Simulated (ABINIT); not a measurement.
# MoN2 (C2/m) in ABINIT: notebook

Aim: see how the results for MoN2 move with the level of theory and the settings. Levels: PBEsol, LDA. Tasks: band structure.

Program: ABINIT 10.8.3 (patched build). These are calculated values, not measurements. Logs are shortened: lines on timing, memory, paths and dates and some standing lists are left out, and cuts for length are marked. The log counts tension as positive stress, the text compression.

### 1 Starting point

Symmetry: C2/m, No. 12, monoclinic system. The conventional cell has a = 10.729 Å, b = 3.738 Å, c = 4.185 Å, α = 90.00°, β = 112.27°, γ = 90.00°. Mo (site symmetry m) has 4 N at 1.84 to 2.01 Å as nearest neighbours. N (site symmetry m) is surrounded by 2 Mo at 1.84 to 2.01 Å. Around N (site symmetry m) lie 3 Mo at 1.97 to 2.16 Å.

The cell comes from a database or a generator and needn't be the stable form of this composition.

### 2 Band structure, PBEsol

run.abi

```
# Datasets: ground state, then fixed potential
ndtset 2

# Pseudopotentials
pp_dirpath "./"
pseudos "Mo.GGA_PBE-JTH.xml, N.GGA_PBE-JTH.xml"

# Structure
acell 3*1.0
rprim
    10.1378269689    -3.5319056858     0.0000000000
    10.1378269689     3.5319056858     0.0000000000
    -2.9966558788     0.0000000000     7.3192966745
ntypat 2
znucl 42 7
natom 6
typat 1 1 2 2 2 2
xcart
    11.5844564932     0.0000000000     2.2531942462
     5.6945415657     0.0000000000     5.0661024284
     9.3292456634     0.0000000000     6.1841615919
     7.9497523955     0.0000000000     1.1351350827
    15.2301024737     0.0000000000     4.0734081783
     2.0488955852     0.0000000000     3.2458884963
chkprim 0
chksymtnons 0
tolsym 1.0e-6

# Plane-wave basis
ecut 26.0
pawecutdg 48.0
pawxcdev 0

# Exchange and correlation
ixc -116133

# Bands and occupations
occopt 3
tsmear 0.05 eV

# SCF cycle
nstep 100

# Output
iomode 3
prtwf 0
prteig 0
prtebands 0
prtden1 1
prtvha1 1
prtvclmb1 1
prtpot1 1

# Dataset 1
kptopt1 1
ngkpt1 8 8 7
nshiftk1 1
shiftk1 0.0 0.0 0.0
nband1 29
tolvrs1 1.0e-9

# Dataset 2: bands along X-G-Y
iscf2 -2
getden2 1
nband2 35
nbdbuf2 4
tolwfr2 1.0e-11
kptopt2 -2
ndivsm2 8
prteig2 1
kptbounds2
     0.0000000000     0.5000000000     0.0000000000
     0.0000000000     0.0000000000     0.0000000000
     0.0000000000     0.0000000000    -0.5000000000
```

Potentials or basis: JTH PAW PBE v2.0.

Launch:

```console
mpirun --bind-to none -np 4 abinit run.abi > log 2>&1
```

run.abo:

```text
.Version 10.8.3 of ABINIT
 DATASET    1 : space group C2/m (# 12); Bravais mC (1-face-center monocl.)
================================================================================
 Values of the parameters that define the memory need for DATASET  1.
     intxc =       0    ionmov =       0      iscf =      17    lmnmax =      18
     lnmax =       6     mgfft =      50  mpssoang =       3    mqgrid =    3001
     natom =       6  nloc_mem =       2    nspden =       1   nspinor =       1
    nsppol =       1      nsym =       4    n1xccc =       1    ntypat =       2
    occopt =       3   xclevel =       2
       mpw =        3342          nfft =      100000          nkpt =         129
Pmy_natom=         2
 PAW method is used; the additional fine FFT grid is defined by:
   mgfftf=        72    nfftf =    259200
================================================================================
================================================================================

 DATASET    2 : space group C2/m (# 12); Bravais mC (1-face-center monocl.)
================================================================================
 Values of the parameters that define the memory need for DATASET  2.
     intxc =       0    ionmov =       0      iscf =      -2    lmnmax =      18
     lnmax =       6     mgfft =      50  mpssoang =       3    mqgrid =    3001
     natom =       6  nloc_mem =       2    nspden =       1   nspinor =       1
    nsppol =       1      nsym =       4    n1xccc =       1    ntypat =       2
    occopt =       3   xclevel =       2
       mpw =        3329          nfft =      100000          nkpt =          18
Pmy_natom=         2
 PAW method is used; the additional fine FFT grid is defined by:
   mgfftf=        72    nfftf =    259200
================================================================================
================================================================================

--------------------------------------------------------------------------------
------------- Echo of variables that govern the present computation ------------
--------------------------------------------------------------------------------
 -outvars: echo values of preprocessed input variables --------
            acell      1.0000000000E+00  1.0000000000E+00  1.0000000000E+00 Bohr
              amu      9.59400000E+01  1.40067400E+01
          chkprim           0
      chksymtnons           0
             ecut      2.60000000E+01 Hartree
           getden1          0
           getden2          1
             iscf1         17
             iscf2         -2
                       outvar_i_n : Printing only first  50 k-points.
              ixc     -116133
           jdtset        1    2
                       outvar_i_n : Printing only first  50 k-points.
           kptopt1          1
           kptopt2         -2
         kptrlatt        8    0    0      0    8    0      0    0    7
          kptrlen1     5.53628979E+01
          kptrlen2     3.00000000E+01
            natom           6
            nband1         29
            nband2         35
           nbdbuf1          0
           nbdbuf2          4
           ndtset           2
           ndivsm1          0
           ndivsm2          8
            ngfft          50      50      40
          ngfftdg          72      72      50
             nkpt1        129
             nkpt2         18
            nstep         100
             nsym           4
           ntypat           2
                       prtocc : prtvol=0, do not print more k-points.
           occopt           3
        pawecutdg      4.80000000E+01 Hartree
         pawxcdev           0
        prtebands           0
           prteig1          0
           prteig2          1
           prtpot1          1
           prtpot2          0
         prtvclmb1          1
         prtvclmb2          0
           prtvha1          1
           prtvha2          0
            prtwf           0
            rprim      1.0137826969E+01 -3.5319056858E+00  0.0000000000E+00
                       1.0137826969E+01  3.5319056858E+00  0.0000000000E+00
                      -2.9966558788E+00  0.0000000000E+00  7.3192966745E+00
           shiftk1     0.00000000E+00  0.00000000E+00  0.00000000E+00
           shiftk2     5.00000000E-01  5.00000000E-01  5.00000000E-01
          spgroup          12
           tolsym      1.00000000E-06
[... 306 lines left out ...]
  9.21E-12  1.79E-12  5.15E-12  2.27E-12  2.19E-12  4.75E-12  3.05E-12  4.17E-12
  3.62E-12  5.54E-12  5.50E-12  7.50E-12  6.61E-12  3.08E-12  9.82E-12  4.06E-12
  1.32E-09  5.60E-09  1.80E-04
 -2.0443E+00 -2.0426E+00 -1.1072E+00 -1.0940E+00 -1.0929E+00 -1.0921E+00
 -1.0897E+00 -1.0881E+00 -2.9043E-01 -2.7282E-01 -2.4348E-01 -2.3838E-01
  3.1811E-02  4.3847E-02  4.4902E-02  6.3543E-02  6.8052E-02  9.4965E-02
  1.0154E-01  1.1175E-01  1.4876E-01  1.7513E-01  1.8933E-01  1.9048E-01
  2.6970E-01  2.7767E-01  2.9316E-01  3.0314E-01  3.6201E-01  3.8020E-01
[... 191 lines left out ...]
  2.4928E-01  2.5746E-01  3.2919E-01  3.3273E-01  3.7148E-01  3.9491E-01
  4.0424E-01  4.8214E-01  4.8828E-01  4.9596E-01  5.5417E-01
 Non-SCF case, kpt   18 (  0.00000  0.00000 -0.50000), residuals and eigenvalues=
  5.19E-12  4.01E-12  6.43E-12  2.84E-12  3.31E-12  3.26E-12  4.86E-12  2.59E-12
  1.93E-12  2.65E-12  6.76E-12  2.77E-12  2.23E-12  6.78E-12  7.02E-12  7.94E-12
  2.82E-12  3.27E-12  3.03E-12  2.47E-12  8.13E-12  4.94E-12  8.25E-12  5.87E-12
  7.87E-12  3.01E-12  4.01E-12  9.65E-12  8.47E-12  4.64E-12  8.38E-12  3.05E-09
  8.84E-10  1.84E-08  2.36E-06
 -2.0440E+00 -2.0430E+00 -1.1058E+00 -1.0950E+00 -1.0926E+00 -1.0908E+00
 -1.0887E+00 -1.0875E+00 -2.9898E-01 -2.6475E-01 -2.5419E-01 -2.5027E-01
  1.2988E-02  1.7160E-02  2.1555E-02  4.5105E-02  6.4154E-02  9.3598E-02
  1.1581E-01  1.4399E-01  1.5657E-01  1.6482E-01  1.9944E-01  2.1695E-01
  2.5090E-01  2.5832E-01  3.3020E-01  3.3350E-01  3.7144E-01  3.9485E-01
  4.0499E-01  4.8285E-01  4.9163E-01  4.9610E-01  5.5998E-01

--- !ResultsGS
iteration_state: {dtset: 2, }
comment   : Summary of ground state results
lattice_vectors:
- [ 10.1378270,  -3.5319057,   0.0000000, ]
- [ 10.1378270,   3.5319057,   0.0000000, ]
- [ -2.9966559,   0.0000000,   7.3192967, ]
lattice_lengths: [  10.73545,   10.73545,    7.90899, ]
lattice_angles: [110.965, 110.965,  38.416, ] # degrees, (23, 13, 12)
lattice_volume:   5.2414726E+02
convergence: {deltae:  0.000E+00, res2:  0.000E+00, residm:  9.998E-12, diffor:  0.000E+00, }
etotal    :  -1.77640168E+02
entropy   :   0.00000000E+00
fermie    :   2.28189382E-01
cartesian_stress_tensor: null
pressure_GPa: null
xred      :
- [  6.1685E-01,   6.1685E-01,   3.0784E-01, Mo]
- [  3.8315E-01,   3.8315E-01,   6.9216E-01, Mo]
- [  5.8499E-01,   5.8499E-01,   8.4491E-01,  N]
- [  4.1500E-01,   4.1500E-01,   1.5509E-01,  N]
- [  8.3340E-01,   8.3340E-01,   5.5653E-01,  N]
- [  1.6660E-01,   1.6660E-01,   4.4347E-01,  N]
cartesian_forces: null
force_length_stats: {min: null, max: null, mean: null, }
...

 Integrated electronic density in atomic spheres:
 ------------------------------------------------
 Atom  Sphere_radius  Integrated_density
    1        2.20740         11.28914733
    2        2.20740         11.28914733
    3        1.20497          2.52659914
    4        1.20497          2.52659914
    5        1.20497          2.54496492
    6        1.20497          2.54496492

================================================================================

 ----iterations are completed or convergence reached----

 Mean square residual over all n,k,spin=   52.054E-13; max=  99.982E-13
 reduced coordinates (array xred) for    6 atoms
       0.616846000000      0.616846000000      0.307843000004
       0.383153999997      0.383153999997      0.692157000009
       0.584994999997      0.584994999997      0.844912000007
       0.415005000000      0.415005000000      0.155088000006
       0.833404999996      0.833404999996      0.556530000006
       0.166595000001      0.166595000001      0.443470000008

 cartesian coordinates (angstrom) at end:
    1      6.13023037273990    -0.00000000000000     1.19233904601791
    2      3.01342162106399    -0.00000000000000     2.68086595139090
    3      4.93682419663772     0.00000000000000     3.27251738075498
    4      4.20682779716617     0.00000000000000     0.60068761665382
    5      8.05942314333184    -0.00000000000000     2.15555477719991
    6      1.08422885047205    -0.00000000000000     1.71765022020889
 length scales=  1.000000000000  1.000000000000  1.000000000000 bohr
              =  0.529177210544  0.529177210544  0.529177210544 angstroms
 Eigenvalues (hartree) for nkpt=  18  k points:
 kpt#   1, nband= 35, wtk=  1.00000, kpt=  0.0000  0.5000  0.0000 (reduced coord)
  -2.04430   -2.04255   -1.10716   -1.09405   -1.09291   -1.09205   -1.08967   -1.08814
  -0.29043   -0.27282   -0.24348   -0.23838    0.03181    0.04385    0.04490    0.06354
   0.06805    0.09496    0.10154    0.11175    0.14876    0.17513    0.18933    0.19048
   0.26970    0.27767    0.29316    0.30314    0.36201    0.38020    0.38092    0.39865
   0.44499    0.47050    0.59333
 kpt#   2, nband= 35, wtk=  1.00000, kpt=  0.0000  0.4444  0.0000 (reduced coord)
  -2.04431   -2.04255   -1.10723   -1.09392   -1.09292   -1.09200   -1.08969   -1.08806
  -0.29136   -0.27299   -0.24545   -0.23752    0.02598    0.04225    0.05299    0.06229
   0.06928    0.09521    0.10252    0.11332    0.15116    0.17450    0.18975    0.19175
   0.26905    0.27896    0.29355    0.30270    0.35697    0.37854    0.38152    0.40149
   0.44194    0.47373    0.57582
 kpt#   3, nband= 35, wtk=  1.00000, kpt=  0.0000  0.3889  0.0000 (reduced coord)
  -2.04434   -2.04253   -1.10742   -1.09358   -1.09294   -1.09187   -1.08972   -1.08787
  -0.29405   -0.27348   -0.24911   -0.23697    0.01966    0.03748    0.06075    0.06666
   0.07091    0.09659    0.10405    0.11815    0.15671    0.17308    0.19070    0.19544
   0.26882    0.28156    0.29454    0.30228    0.34517    0.37323    0.38304    0.40680
[... 77 lines left out ...]
   0.24461    0.25545    0.32596    0.33066    0.37188    0.39541    0.40217    0.47484
   0.48380    0.49444    0.54122
 kpt#  17, nband= 35, wtk=  1.00000, kpt=  0.0000  0.0000 -0.4375 (reduced coord)
  -2.04403   -2.04296   -1.10600   -1.09497   -1.09252   -1.09077   -1.08865   -1.08750
  -0.29990   -0.26524   -0.25503   -0.25003    0.00876    0.02217    0.02637    0.04387
   0.06524    0.09473    0.11535    0.14665    0.15060    0.17045    0.19983    0.21620
   0.24928    0.25746    0.32919    0.33273    0.37148    0.39491    0.40424    0.48214
   0.48828    0.49596    0.55417
 kpt#  18, nband= 35, wtk=  1.00000, kpt=  0.0000  0.0000 -0.5000 (reduced coord)
  -2.04399   -2.04300   -1.10585   -1.09502   -1.09263   -1.09080   -1.08870   -1.08746
  -0.29898   -0.26475   -0.25419   -0.25027    0.01299    0.01716    0.02156    0.04511
   0.06415    0.09360    0.11581    0.14399    0.15657    0.16482    0.19944    0.21695
   0.25090    0.25832    0.33020    0.33350    0.37144    0.39485    0.40499    0.48285
   0.49163    0.49610    0.55998

== END DATASET(S) ==============================================================
================================================================================

 -outvars: echo values of variables after computation  --------
            acell      1.0000000000E+00  1.0000000000E+00  1.0000000000E+00 Bohr
           etotal1    -1.7764016778E+02
            fcart1     1.3872533460E-03 -4.9851232043E-19 -2.1051287267E-03
                      -1.3872533460E-03 -3.2008422503E-19  2.1051287267E-03
                      -7.7094083625E-03  1.4557229205E-18  4.1166571460E-03
                       7.7094083625E-03 -6.4108793199E-20 -4.1166571460E-03
                      -3.6511439118E-03 -2.3087381360E-19  5.0005581948E-03
                       3.6511439118E-03 -3.4214376822E-19 -5.0005581948E-03
            rprim      1.0137826969E+01 -3.5319056858E+00  0.0000000000E+00
                       1.0137826969E+01  3.5319056858E+00  0.0000000000E+00
                      -2.9966558788E+00  0.0000000000E+00  7.3192966745E+00
           strten1     3.0058625393E-04  2.9453167080E-04  3.1809338045E-04
                       0.0000000000E+00  1.9319238989E-05  0.0000000000E+00
           xangst      6.1302303727E+00 -7.8081527299E-17  1.1923390460E+00
                       3.0134216211E+00 -3.6122773215E-18  2.6808659514E+00
                       4.9368241966E+00  1.1279167483E-16  3.2725173808E+00
                       4.2068277972E+00  1.3015647802E-17  6.0068761665E-01
                       8.0594231433E+00 -1.0859086786E-16  2.1555547772E+00
                       1.0842288505E+00 -1.8103028057E-17  1.7176502202E+00
             xred      6.1684600000E-01  6.1684600000E-01  3.0784300000E-01
                       3.8315400000E-01  3.8315400000E-01  6.9215700001E-01
                       5.8499500000E-01  5.8499500000E-01  8.4491200001E-01
                       4.1500500000E-01  4.1500500000E-01  1.5508800001E-01
                       8.3340500000E-01  8.3340500000E-01  5.5653000001E-01
                       1.6659500000E-01  1.6659500000E-01  4.4347000001E-01
 Calculation completed.
```

Wall time 4.3 min (4 MPI ranks of Arm Neoverse V1, shared host); peak memory 1 GiB.

What came out:

- Free energy: -4833.8352 eV
- Pressure: -9.0 GPa
- Largest force: 0.449 eV/Å
- Band gap on the k mesh: none (metal or under the smearing width)
- Valence electrons inside the program's atomic spheres: Mo 11.29; N 2.53, 2.54

Forces in eV/Å, atoms in the order of the input:
```
Mo   0.071  0.000 -0.108
Mo  -0.071  0.000  0.108
N   -0.396  0.000  0.212
N    0.396  0.000 -0.212
N   -0.188  0.000  0.257
N    0.188  0.000 -0.257
```

Levels at the corners of the path, in eV from the Fermi level:
```tsv
point	band 21	band 22	band 23	band 24	band 25	band 26	band 27	band 28
X	-2.16	-1.44	-1.06	-1.03	1.13	1.35	1.77	2.04
Γ	-1.65	-1.51	-0.71	-0.68	0.04	1.60	1.85	2.45
Y	-1.95	-1.72	-0.78	-0.31	0.62	0.82	2.78	2.87
```

Caveat: the PAW data sets were made with another functional, which shifts forces and pressure a little.

### 3 Band structure, LDA

run.abi, as its differences from that of step 2:

```diff
@@ -5,3 +5,3 @@
 pp_dirpath "./"
-pseudos "Mo.GGA_PBE-JTH.xml, N.GGA_PBE-JTH.xml"
+pseudos "Mo.LDA_PW-JTH.xml, N.LDA_PW-JTH.xml"
 
@@ -31,6 +31,5 @@
 pawecutdg 48.0
-pawxcdev 0
 
 # Exchange and correlation
-ixc -116133
+ixc 7
```

Potentials or basis: JTH PAW LDA v2.0.

Launch:

```console
mpirun --bind-to none -np 4 abinit run.abi > log 2>&1
```

Wall time 4.1 min (4 MPI ranks of Arm Neoverse V1, shared host); peak memory 0.88 GiB.

It converged, with:

| Quantity | Value |
| --- | --- |
| Free energy | -4850.2726 eV |
| Pressure | -14.2 GPa |
| Largest force | 0.754 eV/Å |
| Band gap on the k mesh | none (metal or under the smearing width) |
| Valence electrons inside the program's atomic spheres | Mo 11.29; N 2.53, 2.55 |

Forces on the atoms (eV/Å):
```
Mo   0.114  0.000 -0.214
Mo  -0.114  0.000  0.214
N   -0.644  0.000  0.393
N    0.644  0.000 -0.393
N   -0.260  0.000  0.317
N    0.260  0.000 -0.317
```

Stress tensor (GPa, compression positive):
```
-13.75   0.00  -0.70
  0.00 -13.93   0.00
 -0.70   0.00 -15.02
```

Levels at the corners of the path, in eV from the Fermi level:
```tsv
point	band 22	band 23	band 24	band 25	band 26	band 27
X	-1.45	-1.06	-1.03	1.12	1.34	1.75
Γ	-1.50	-0.70	-0.69	0.04	1.59	1.84
Y	-1.73	-0.78	-0.31	0.61	0.81	2.77
```
